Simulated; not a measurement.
ZnPt, DFT, r2SCAN, all-electron LAPW, scalar-relativistic, run on 1 thread of Arm Neoverse V1 on a shared host.

The cell is the one relaxed in the Materials Project (mp-894), not relaxed further here; entries there can be hypothetical. The listed cell was then made from it by scaling, straining or moving an atom.

Command: `dft run input.yaml --threads 1 --pin off --max-ram 2048MiB --backend cpu --events-out ev --progress --plain --runs-dir out`

```yaml
crystal:
  lattice:
    - [2.9067764344, 0.0, 0.0]
    - [0.0, 2.9067764344, 0.0]
    - [0.0, 0.0, 3.5631031604]
  atoms:
    - { symbol: Zn, position: [0.5, 0.5, 0.5] }
    - { symbol: Pt, position: [0.0, 0.0, 0.0] }
kpoints:
  mp_grid: { grid: [12, 12, 9] }
scf:
  occupations: { method: fermi_dirac, width: 0.05 }
hamiltonian:
  xc: r2scan
  pseudopotentials: { kind: all_electron, lapw: { basis_error: 0.0005 } }
output:
  forces: true
  stress: true
  eigenvalues: true
```

**Question.** How large is the problem that the program sets up?

**Answer.** 140 irreducible k-points, 345 plane waves at Γ, 38 bands.

**Question.** About how long does it take, and how much memory does it use?

**Answer.** 66 s of wall time for 11 SCF iterations, with a peak of 0.76 GiB. Times on shared machines scatter by tens of per cent.

**Question.** And the same cell and mesh by PAW with the default files, asked for forces, stress, eigenvalues, efg, write_density, write_potential, elf, on the same hardware?

**Answer.** 17 s, peak memory 0.48 GiB.

**Question.** And the same cell and mesh by crystal-made all-electron datasets, asked for forces, stress, eigenvalues, efg, on the same hardware?

**Answer.** 32 s, peak memory 0.77 GiB.
